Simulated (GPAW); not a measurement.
## YSb in GPAW: the effect of strain biaxial xy

YSb:

```xyz
2
Lattice="0.0000 2.9712 3.0950 2.9712 0.0000 3.0950 2.9712 2.9712 0.0000" Properties=species:S:1:pos:R:3 pbc="T T T"
Sb    0.0000    0.0000    0.0000
Y     2.9712    2.9712    3.0950
```

Alike in all runs:

```yaml
Program: GPAW 26.7.0
Task: single point
Functional: PBEsol
Potentials_or_basis: PAW data sets generated in the run's folder for this functional
Cutoff: 600 eV
Basis: pw
k_mesh: 8 × 8 × 8
Occupations: fermi-dirac, width 0.05 eV
Spin: no spin polarisation
Maxiter: 150
```

Problem. One run gave: pressure -1.1 GPa. Which strain biaxial xy did it use?
A. -0.04
B. 0
C. -0.01
D. 0.04
E. -0.02

Solution. C.

```csv
strain biaxial xy,pressure (GPa)
-0.04,3.4
-0.02,0.2
-0.01,-1.1
0,-2.3
0.01,-3.4
0.02,-4.3
0.04,-5.9
```

Caveats: the density grid can change from cell to cell, which puts small steps into energies and stress.

Timing: 7 timed runs behind this (PBEsol single point; inputs of 2 atoms) took 24 to 59 s of wall time each (median 43 s), on one thread of Arm Neoverse V2. The hosts were shared, so the times are rough.
